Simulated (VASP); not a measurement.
Input of a VASP 6.6.1 run:

File INCAR:

```
  PREC = Accurate
  ENCUT = 520
  EDIFF = 1E-7
  ISMEAR = -1
  SIGMA = 0.05
  LREAL = False
  LASPH = True
  NELM = 80
  ALGO = Normal
  ISIF = 2
  LWAVE = False
  LCHARG = True
  GGA = PS
  LELF = True
  LVHAR = True
  NBANDS = 20
```

Contents of KPOINTS:

```
regular mesh
0
Gamma
  10 10 7
```

POSCAR

```
TaRu
1.0
    1.6541220000     -2.3416130000      0.0000000000
    1.6541220000      2.3416130000      0.0000000000
    0.0000000000      0.0000000000      4.1624230000
Ta Ru
1 1
Direct
    0.5082850000      0.5093980000      0.4959540000
    0.0104280000     -0.0221210000     -0.0138380000
```

Potentials or basis: VASP PAW PBE potentials, release 64 (Ta_pv, Ru_pv).

The run is started by

```sh
$ cat potpaw_PBE.64/Ta_pv/POTCAR potpaw_PBE.64/Ru_pv/POTCAR > POTCAR
$ mpirun -np 1 vasp_std > vasp.out
```

Predict the pressure.

-8.2 GPa.

Estimate the band gap on the k mesh.

none (metal or under the smearing width).

Forces on the atoms (eV/Å):
```
Ta  -0.206 -0.283 -0.378
Ru   0.206  0.283  0.378
```

Caveat: the PAW data sets were made with another functional, which shifts forces and pressure a little. Spin-orbit coupling is left out, which matters for the levels of Ta.

The PBEsol single point behind this (2 atoms in its input) needed 95 s of wall time on one MPI rank of Intel Xeon Platinum 8488C (Sapphire Rapids). The host was shared, so the time is rough.
